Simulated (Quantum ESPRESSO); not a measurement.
# AlP (F-43m) in Quantum ESPRESSO: settings compared

Aim: see how the results for AlP move with the level of theory and the settings. Levels: PBE, PBE+D3(BJ). Tasks: band structure, single point, equation of state.

All numbers are computed with Quantum ESPRESSO 7.5; they aren't measurements. Logs are shortened: lines on timing, memory, paths and dates and some standing lists are left out, and cuts for length are marked.

**What was measured.**

From a printed reference work, data compilation, for a bulk crystal of AlP at 4.2 K: band gap 2.505 eV (indirect).

The results are compared with them further down.

### 1 The crystal as given

It takes space group F-43m (No. 216, cubic). The conventional cell has a = 5.451 Å, b = 5.451 Å, c = 5.451 Å, α = 90.00°, β = 90.00°, γ = 90.00°. Around P (site symmetry -43m) lie 4 Al at 2.36 Å. Around Al (site symmetry -43m) lie 4 P at 2.36 Å.

### 2 Band structure, PBE

pw.in

```
&CONTROL
  calculation = 'scf'
  prefix = 'pwscf'
  outdir = './tmp'
  pseudo_dir = './pseudo'
  tprnfor = .true.
  tstress = .true.
  disk_io = 'low'
/
&SYSTEM
  ibrav = 0
  nat = 2
  ntyp = 2
  ecutwfc = 44
  nbnd = 9
  occupations = 'smearing'
  smearing = 'fd'
  degauss = 0.00367493
/
&ELECTRONS
  conv_thr = 4d-10
  electron_maxstep = 120
  mixing_beta = 0.5
/
ATOMIC_SPECIES
P     30.9738 P.upf
Al    26.9815 Al.upf
CELL_PARAMETERS bohr
   0.0000000000    5.1504485527    5.1504485527
   5.1504485527    0.0000000000    5.1504485527
   5.1504485527    5.1504485527    0.0000000000
ATOMIC_POSITIONS bohr
P      7.7256728290    7.7256728290    7.7256728290
Al     0.0000000000    0.0000000000    0.0000000000
K_POINTS automatic
8 8 8 0 0 0
```

pp_density.in

```
&INPUTPP
  prefix = 'pwscf'
  outdir = './tmp'
  filplot = 'density.dat'
  plot_num = 0
/
&PLOT
  nfile = 1
  filepp(1) = 'density.dat'
  iflag = 3
  output_format = 6
  fileout = 'density.cube'
/
```

pp_potential.in

```
&INPUTPP
  prefix = 'pwscf'
  outdir = './tmp'
  filplot = 'potential.dat'
  plot_num = 11
/
&PLOT
  nfile = 1
  filepp(1) = 'potential.dat'
  iflag = 3
  output_format = 6
  fileout = 'potential.cube'
/
```

pp_elf.in

```
&INPUTPP
  prefix = 'pwscf'
  outdir = './tmp'
  filplot = 'elf.dat'
  plot_num = 8
/
&PLOT
  nfile = 1
  filepp(1) = 'elf.dat'
  iflag = 3
  output_format = 6
  fileout = 'elf.cube'
/
```

bands.in

```
&CONTROL
  calculation = 'bands'
  prefix = 'pwscf'
  outdir = './tmp'
  pseudo_dir = './pseudo'
  disk_io = 'low'
  verbosity = 'high'
/
&SYSTEM
  ibrav = 0
  nat = 2
  ntyp = 2
  ecutwfc = 44
  nbnd = 9
  occupations = 'smearing'
  smearing = 'fd'
  degauss = 0.00367493
/
&ELECTRONS
  conv_thr = 1d-08
  electron_maxstep = 120
  mixing_beta = 0.5
  diago_full_acc = .true.
/
ATOMIC_SPECIES
P     30.9738 P.upf
Al    26.9815 Al.upf
CELL_PARAMETERS bohr
   0.0000000000    5.1504485527    5.1504485527
   5.1504485527    0.0000000000    5.1504485527
   5.1504485527    5.1504485527    0.0000000000
ATOMIC_POSITIONS bohr
P      7.7256728290    7.7256728290    7.7256728290
Al     0.0000000000    0.0000000000    0.0000000000
K_POINTS crystal
60
 0.0000000000  0.0000000000  0.0000000000 1
 0.0625000000  0.0000000000  0.0625000000 1
 0.1250000000  0.0000000000  0.1250000000 1
 0.1875000000  0.0000000000  0.1875000000 1
 0.2500000000  0.0000000000  0.2500000000 1
 0.3125000000  0.0000000000  0.3125000000 1
 0.3750000000  0.0000000000  0.3750000000 1
 0.4375000000  0.0000000000  0.4375000000 1
 0.5000000000  0.0000000000  0.5000000000 1
 0.5000000000  0.0625000000  0.5625000000 1
 0.5000000000  0.1250000000  0.6250000000 1
 0.5000000000  0.1875000000  0.6875000000 1
 0.5000000000  0.2500000000  0.7500000000 1
 0.4375000000  0.3125000000  0.7500000000 1
 0.3750000000  0.3750000000  0.7500000000 1
 0.3375000000  0.3375000000  0.6750000000 1
 0.3000000000  0.3000000000  0.6000000000 1
 0.2625000000  0.2625000000  0.5250000000 1
 0.2250000000  0.2250000000  0.4500000000 1
 0.1875000000  0.1875000000  0.3750000000 1
 0.1500000000  0.1500000000  0.3000000000 1
 0.1125000000  0.1125000000  0.2250000000 1
 0.0750000000  0.0750000000  0.1500000000 1
 0.0375000000  0.0375000000  0.0750000000 1
 0.0000000000  0.0000000000  0.0000000000 1
 0.0625000000  0.0625000000  0.0625000000 1
 0.1250000000  0.1250000000  0.1250000000 1
 0.1875000000  0.1875000000  0.1875000000 1
 0.2500000000  0.2500000000  0.2500000000 1
 0.3125000000  0.3125000000  0.3125000000 1
 0.3750000000  0.3750000000  0.3750000000 1
 0.4375000000  0.4375000000  0.4375000000 1
 0.5000000000  0.5000000000  0.5000000000 1
 0.5250000000  0.4500000000  0.5250000000 1
 0.5500000000  0.4000000000  0.5500000000 1
 0.5750000000  0.3500000000  0.5750000000 1
 0.6000000000  0.3000000000  0.6000000000 1
 0.6250000000  0.2500000000  0.6250000000 1
 0.5833333333  0.2500000000  0.6666666667 1
 0.5416666667  0.2500000000  0.7083333333 1
 0.5000000000  0.2500000000  0.7500000000 1
 0.5000000000  0.2857142857  0.7142857143 1
 0.5000000000  0.3214285714  0.6785714286 1
 0.5000000000  0.3571428571  0.6428571429 1
 0.5000000000  0.3928571429  0.6071428571 1
 0.5000000000  0.4285714286  0.5714285714 1
 0.5000000000  0.4642857143  0.5357142857 1
 0.5000000000  0.5000000000  0.5000000000 1
 0.4821428571  0.4821428571  0.5357142857 1
 0.4642857143  0.4642857143  0.5714285714 1
 0.4464285714  0.4464285714  0.6071428571 1
 0.4285714286  0.4285714286  0.6428571429 1
 0.4107142857  0.4107142857  0.6785714286 1
 0.3928571429  0.3928571429  0.7142857143 1
 0.3750000000  0.3750000000  0.7500000000 1
 0.6250000000  0.2500000000  0.6250000000 1
 0.5937500000  0.1875000000  0.5937500000 1
 0.5625000000  0.1250000000  0.5625000000 1
 0.5312500000  0.0625000000  0.5312500000 1
 0.5000000000  0.0000000000  0.5000000000 1
```

Potentials or basis: PseudoDojo 0.4.1 SR PBE standard.

On the command line:

```console
> OMP_NUM_THREADS=1 pw.x -in pw.in > pw.out
> OMP_NUM_THREADS=1 pp.x -in pp_density.in > pp_density.out
> OMP_NUM_THREADS=1 pp.x -in pp_potential.in > pp_potential.out
> OMP_NUM_THREADS=1 pp.x -in pp_elf.in > pp_elf.out
> OMP_NUM_THREADS=1 pw.x -in bands.in > bands.out
```

pw.out:

```text
This program is part of the open-source Quantum ESPRESSO suite
     for quantum simulation of materials; please cite
[... 9 lines left out ...]
     --------------------
     sticks:   dense  smooth     PW     G-vecs:    dense   smooth      PW
     Sum         649     649    199                10849    10849    1893

     Using Slab Decomposition

     bravais-lattice index     =            0
     lattice parameter (alat)  =       7.2838  a.u.
     unit-cell volume          =     273.2531 (a.u.)^3
     number of atoms/cell      =            2
     number of atomic types    =            2
     number of electrons       =         8.00
     number of Kohn-Sham states=            9
     kinetic-energy cutoff     =      44.0000  Ry
     charge density cutoff     =     176.0000  Ry
     scf convergence threshold =      4.0E-10
     mixing beta               =       0.5000
     number of iterations used =            8  plain     mixing
     Exchange-correlation= PBE
                           (   1   4   3   4   0   0   0)

     celldm(1)=   7.283834  celldm(2)=   0.000000  celldm(3)=   0.000000
     celldm(4)=   0.000000  celldm(5)=   0.000000  celldm(6)=   0.000000

     crystal axes: (cart. coord. in units of alat)
               a(1) = (   0.000000   0.707107   0.707107 )
               a(2) = (   0.707107   0.000000   0.707107 )
               a(3) = (   0.707107   0.707107   0.000000 )

     reciprocal axes: (cart. coord. in units 2 pi/alat)
               b(1) = ( -0.707107  0.707107  0.707107 )
               b(2) = (  0.707107 -0.707107  0.707107 )
               b(3) = (  0.707107  0.707107 -0.707107 )

     PseudoPot. # 1 for P  read from file:
     P.upf
     Pseudo is Norm-conserving + core correction, Zval =  5.0
     Generated using ONCVPSP code by D. R. Hamann
     Using radial grid of 1298 points,  6 beta functions with:
                l(1) =   0
                l(2) =   0
                l(3) =   1
                l(4) =   1
                l(5) =   2
                l(6) =   2

     PseudoPot. # 2 for Al read from file:
     Al.upf
     Pseudo is Norm-conserving + core correction, Zval =  3.0
     Generated using ONCVPSP code by D. R. Hamann
     Using radial grid of 1876 points,  6 beta functions with:
                l(1) =   0
                l(2) =   0
                l(3) =   1
                l(4) =   1
                l(5) =   2
                l(6) =   2

     atomic species   valence    mass     pseudopotential
     P                 5.00    30.97380     P ( 1.00)
     Al                3.00    26.98150     Al( 1.00)

     24 Sym. Ops. (no inversion) found

   Cartesian axes

     site n.     atom                  positions (alat units)
         1        P      tau(   1) = (   1.0606602   1.0606602   1.0606602  )
         2        Al     tau(   2) = (   0.0000000   0.0000000   0.0000000  )

     number of k points=    29  Fermi-Dirac smearing, width (Ry)=  0.0037
                       cart. coord. in units 2pi/alat
        k(    1) = (   0.0000000   0.0000000   0.0000000), wk =   0.0039062
        k(    2) = (   0.0883883   0.0883883  -0.0883883), wk =   0.0312500
        k(    3) = (   0.1767767   0.1767767  -0.1767767), wk =   0.0312500
        k(    4) = (   0.2651650   0.2651650  -0.2651650), wk =   0.0312500
        k(    5) = (  -0.3535534  -0.3535534   0.3535534), wk =   0.0156250
        k(    6) = (   0.1767767   0.0000000   0.0000000), wk =   0.0234375
[... 21 lines left out ...]
        k(   28) = (  -0.7071068   0.1767767  -0.0000000), wk =   0.0468750
        k(   29) = (  -0.7071068   0.3535534   0.0000000), wk =   0.0234375

     Dense  grid:    10849 G-vectors     FFT dimensions: (  32,  32,  32)

     Initial potential from superposition of free atoms

     starting charge       7.9974, renormalised to       8.0000
     Starting wfcs are    8 randomized atomic wfcs +    1 random wfcs

     Self-consistent Calculation

     iteration #  1     ecut=    44.00 Ry     beta= 0.50
     Davidson diagonalization with overlap
     ethr =  1.00E-02,  avg # of iterations =  6.8

     total energy              =     -18.56291234 Ry
     estimated scf accuracy    <       0.09391623 Ry

     iteration #  2     ecut=    44.00 Ry     beta= 0.50
     Davidson diagonalization with overlap
     ethr =  1.17E-03,  avg # of iterations =  1.9

     total energy              =     -18.57634822 Ry
     estimated scf accuracy    <       0.00739407 Ry

     iteration #  3     ecut=    44.00 Ry     beta= 0.50
     Davidson diagonalization with overlap
     ethr =  9.24E-05,  avg # of iterations =  3.7

     total energy              =     -18.57670782 Ry
     estimated scf accuracy    <       0.00134816 Ry

     iteration #  4     ecut=    44.00 Ry     beta= 0.50
     Davidson diagonalization with overlap
     ethr =  1.69E-05,  avg # of iterations =  3.3

     total energy              =     -18.57679487 Ry
     estimated scf accuracy    <       0.00001098 Ry

     iteration #  5     ecut=    44.00 Ry     beta= 0.50
     Davidson diagonalization with overlap
     ethr =  1.37E-07,  avg # of iterations =  4.3

     total energy              =     -18.57680474 Ry
     estimated scf accuracy    <       0.00000138 Ry

     iteration #  6     ecut=    44.00 Ry     beta= 0.50
     Davidson diagonalization with overlap
     ethr =  1.73E-08,  avg # of iterations =  1.9

     total energy              =     -18.57680502 Ry
     estimated scf accuracy    <       0.00000003 Ry

     iteration #  7     ecut=    44.00 Ry     beta= 0.50
     Davidson diagonalization with overlap
     ethr =  3.85E-10,  avg # of iterations =  3.4

     total energy              =     -18.57680504 Ry
     estimated scf accuracy    <       0.00000002 Ry

     iteration #  8     ecut=    44.00 Ry     beta= 0.50
     Davidson diagonalization with overlap
     ethr =  1.95E-10,  avg # of iterations =  1.3

     End of self-consistent calculation

          k = 0.0000 0.0000 0.0000 (  1363 PWs)   bands (ev):

    -6.4580   5.0792   5.0792   5.0792   8.4054   9.6444   9.6444   9.6444
    13.8984

          k = 0.0884 0.0884-0.0884 (  1357 PWs)   bands (ev):

    -6.2848   3.8531   4.9302   4.9302   8.8086   9.9285   9.9285  10.1849
    13.4143

          k = 0.1768 0.1768-0.1768 (  1351 PWs)   bands (ev):

    -5.7971   1.8952   4.6346   4.6346   8.4202  10.2322  10.2322  12.0347
    13.3977

          k = 0.2652 0.2652-0.2652 (  1350 PWs)   bands (ev):

    -5.1410   0.2449   4.3982   4.3982   8.0430  10.0397  10.0397  13.2638
    14.7913

          k =-0.3536-0.3536 0.3536 (  1350 PWs)   bands (ev):

    -4.7686  -0.4713   4.3125   4.3125   7.9072   9.8958   9.8958  13.3646
    16.9532

          k = 0.1768 0.0000 0.0000 (  1355 PWs)   bands (ev):

    -6.2267   3.9676   4.6043   4.6043   9.0317   9.4990  10.4340  10.4340
    12.5102

          k = 0.2652 0.0884-0.0884 (  1346 PWs)   bands (ev):

    -5.8414   2.4570   4.2344   4.3053   8.8146   9.8781  10.8628  11.0253
    12.9452

          k = 0.3536 0.1768-0.1768 (  1339 PWs)   bands (ev):

    -5.2252   0.7878   3.8611   4.0247   8.5948   9.9800  10.9209  11.5366
    14.6579

          k =-0.2652-0.4419 0.4419 (  1350 PWs)   bands (ev):

    -4.7008  -0.2588   3.4892   4.0424   8.5008   9.7796  10.5507  13.1893
    15.1151

          k =-0.1768-0.3536 0.3536 (  1359 PWs)   bands (ev):

    -4.8319  -0.0167   3.3381   4.2723   8.6678   9.8842  10.3853  13.3309
    14.3375

          k =-0.0884-0.2652 0.2652 (  1348 PWs)   bands (ev):

    -5.4477   1.3096   3.4867   4.6304   9.0356  10.2107  10.3909  11.8797
    12.6904

          k = 0.0000-0.1768 0.1768 (  1365 PWs)   bands (ev):

    -6.0053   2.8883   4.0651   4.9344   9.3473   9.8084  10.0775  11.1255
    12.5075

          k = 0.3536 0.0000 0.0000 (  1355 PWs)   bands (ev):

    -5.5697   2.1854   3.7836   3.7836   7.9440   9.1673  12.1723  12.1723
    13.0950

          k = 0.4419 0.0884-0.0884 (  1345 PWs)   bands (ev):

    -5.0478   1.0979   3.1769   3.5194   7.8354   9.0709  12.1579  12.5856
    15.1889

          k =-0.1768-0.5303 0.5303 (  1348 PWs)   bands (ev):

    -4.5040   0.1641   2.4046   3.5229   7.8705  10.3951  11.9942  12.2063
    15.9307

          k =-0.0884-0.4419 0.4419 (  1339 PWs)   bands (ev):

    -4.4183   0.0600   1.9706   3.7895   8.2047  11.2467  11.7966  12.7599
    14.2684

          k = 0.0000-0.3536 0.3536 (  1340 PWs)   bands (ev):

    -4.8909   0.7247   2.2368   4.2338   8.8553  11.1893  11.2889  11.7046
    12.7080

          k = 0.5303-0.0000 0.0000 (  1359 PWs)   bands (ev):

    -4.6571   0.5569   3.1791   3.1791   7.0268   7.9455  14.2659  14.2659
    15.5816

          k =-0.0884-0.6187 0.6187 (  1343 PWs)   bands (ev):

    -4.2410   0.0264   2.4782   3.1135   7.1224   8.3679  14.3710  14.4098
    16.4264

          k = 0.0000-0.5303 0.5303 (  1350 PWs)   bands (ev):

    -4.1327   0.0427   1.6391   3.3374   7.5090  10.2009  13.5508  13.8362
    14.4689

          k =-0.7071 0.0000 0.0000 (  1362 PWs)   bands (ev):

    -4.1020  -0.2439   2.9649   2.9649   6.6454   7.5492  16.1740  16.1741
    17.1743

          k = 0.3536 0.1768 0.0000 (  1343 PWs)   bands (ev):

    -5.3842   1.5731   3.1739   4.1613   8.9387   9.9240  10.5297  11.9029
    13.4380

          k =-0.2652-0.4419 0.6187 (  1346 PWs)   bands (ev):

    -4.7832   0.4554   2.6070   3.7756   9.0373   9.8844  11.1288  12.1980
    14.5702

          k =-0.1768-0.3536 0.5303 (  1356 PWs)   bands (ev):

    -4.4537  -0.1084   2.4729   3.5869   9.0335   9.6189  11.9785  12.7956
    14.0922

          k =-0.1768-0.5303 0.7071 (  1339 PWs)   bands (ev):

    -4.5517   0.4641   2.5627   3.0783   8.0757   8.9964  11.9605  14.2101
    15.2871

          k =-0.0884-0.4419 0.6187 (  1347 PWs)   bands (ev):

    -4.1925   0.1151   1.8763   2.9097   8.4698  10.3387  11.5940  13.4729
    14.6631

          k = 0.0000-0.3536 0.5303 (  1342 PWs)   bands (ev):

    -4.3174   0.2504   1.7220   3.2368   8.9335  10.7163  11.3329  13.0466
    14.1908

          k =-0.7071 0.1768-0.0000 (  1350 PWs)   bands (ev):

    -4.0772  -0.0770   2.4149   2.5618   7.7282   8.6736  13.7446  14.1178
    16.3275

          k =-0.7071 0.3536 0.0000 (  1348 PWs)   bands (ev):

    -4.0518   0.1502   1.8888   2.2483   9.4018  11.0376  11.2283  11.4675
    16.3881

     the Fermi energy is     5.8724 ev

!    total energy              =     -18.57680504 Ry
     estimated scf accuracy    <          2.7E-10 Ry
     smearing contrib. (-TS)   =      -0.00000000 Ry
     internal energy E=F+TS    =     -18.57680504 Ry

     The total energy is F=E-TS. E is the sum of the following terms:
     one-electron contribution =       3.36091886 Ry
     hartree contribution      =       1.83780200 Ry
     xc contribution           =      -6.30681535 Ry
     ewald contribution        =     -17.46871055 Ry

     convergence has been achieved in   8 iterations

     Forces acting on atoms (cartesian axes, Ry/au):

     atom    1 type  1   force =     0.00000000    0.00000000   -0.00000000
     atom    2 type  2   force =     0.00000000    0.00000000   -0.00000000

     Total force =     0.000000     Total SCF correction =     0.000000

     Computing stress (Cartesian axis) and pressure

          total   stress  (Ry/bohr**3)                   (kbar)     P=       26.69
   0.00018143  -0.00000000  -0.00000000           26.69       -0.00       -0.00
  -0.00000000   0.00018143   0.00000000           -0.00       26.69        0.00
  -0.00000000   0.00000000   0.00018143           -0.00        0.00       26.69

=------------------------------------------------------------------------------=
   JOB DONE.
=------------------------------------------------------------------------------=
```

Run time: 13 s. Hardware: 1 thread of Arm Neoverse V1, shared host; peak memory 0.09 GiB.

What came out:

```yaml
Free_energy: -252.7503 eV
Pressure: 2.7 GPa
Band_gap_on_the_k_mesh: 1.57 eV, indirect (least direct gap 3.33 eV)
Band_gap_along_the_path: 1.57 eV, indirect (least direct gap 3.33 eV)
```

Levels at the corners of the path, in eV from the valence-band top:
```csv
point,band 2,band 3,band 4,band 5,band 6,band 7
Γ,0.00,0.00,0.00,3.33,4.57,4.57
X,-5.32,-2.11,-2.11,1.57,2.47,11.09
W,-4.93,-3.19,-2.83,4.32,5.96,6.15
K,-5.04,-3.44,-1.74,2.43,5.12,8.47
Γ,0.00,0.00,0.00,3.33,4.57,4.57
L,-5.55,-0.77,-0.77,2.83,4.82,4.82
U,-5.04,-3.44,-1.74,2.43,5.12,8.47
W,-4.93,-3.19,-2.83,4.32,5.96,6.15
L,-5.55,-0.77,-0.77,2.83,4.82,4.82
K,-5.04,-3.44,-1.74,2.43,5.12,8.47
U,-5.04,-3.44,-1.74,2.43,5.12,8.47
X,-5.32,-2.11,-2.11,1.57,2.47,11.09
```

Caveat: some levels on the path didn't converge.

[end of part 1 of 2]
